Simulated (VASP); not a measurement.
The system is HgF2.

```
Hg F
1.0
     0.00000    2.77818    2.77818
     2.77818    0.00000    2.77818
     2.77818    2.77818    0.00000
Hg F
1 2
Direct
  0.00000 0.00000 0.00000
  0.75000 0.75000 0.75000
  0.25000 0.25000 0.25000
```

The cell comes from a database or a generator and needn't be the stable form of this composition.

- Program: VASP 6.6.1
- Task: relaxation of cell and atoms
- Functional: PBE
- Potentials or basis: VASP PAW PBE potentials, release 64 (Hg, F)
- Cutoff: 600 eV
- k mesh: 6 × 6 × 6
- Occupations: gaussian, width 0.1 eV
- Spin: no spin polarisation

At the start: pressure 5.0 GPa; volume 14.30 Å³/atom.

How do energy, volume and symmetry change on relaxing?

Over 3 steps the energy falls by 11.0 meV/atom and the volume is 15.04 Å³/atom (+5.2 %); space group Fm-3m (No. 225, to 0.05 Å).

The path:
```
step  energy change (eV)  largest force (eV/Å)  pressure (GPa)  volume (Å³)
   1              0.0000                0.0000            4.97        42.89
   2             -0.0312                0.0000           -1.04        45.70
   3             -0.0330                0.0000            0.00        45.12
```

Final structure:
```
Hg F
1.0
     0.00000    2.82567    2.82567
     2.82567    0.00000    2.82567
     2.82567    2.82567    0.00000
Hg F
1 2
Direct
  0.00000 0.00000 0.00000
  0.75000 0.75000 0.75000
  0.25000 0.25000 0.25000
```

The PBE cell relaxation behind this (3 atoms in its input) took 21 s on one MPI rank of Intel Xeon Platinum 8559C (Emerald Rapids). The command was `mpirun -np 1 vasp_std > vasp.out`. The host was shared, so the time is rough.
